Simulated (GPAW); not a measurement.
# AlAs: single point with PBE

AlAs:

```
As Al
1.0
     0.00000    2.64846    2.64846
     2.64846    0.00000    2.64846
     2.64846    2.64846    0.00000
As Al
1 1
Direct
  0.00000 0.00000 0.00000
  0.50000 0.50000 0.50000
```

Measurements of this composition are mostly on another form, of space group No. 216.

```
Program             : GPAW 26.7.0
Task                : single point
Functional          : PBE
Potentials or basis : GPAW PAW data sets (gpaw-data 1.2.1)
Cutoff              : 600 eV
Basis               : pw
k mesh              : 9 × 9 × 9
Occupations         : fermi-dirac, width 0.05 eV
Spin                : no spin polarisation
Maxiter             : 150
```

```
Pressure               : 0.4 GPa
Band gap on the k mesh : none (metal or under the smearing width)
```

Levels at points of the mesh, in eV from the Fermi level:
```
           k point  band 2  band 3  band 4  band 5  band 6  band 7
(0.00, 0.00, 0.00)    0.24    0.24    0.24    1.81    6.06    6.06
```

Wall time 10 s on 1 thread of Arm Neoverse V2 (shared host), peak memory 0.15 GiB.
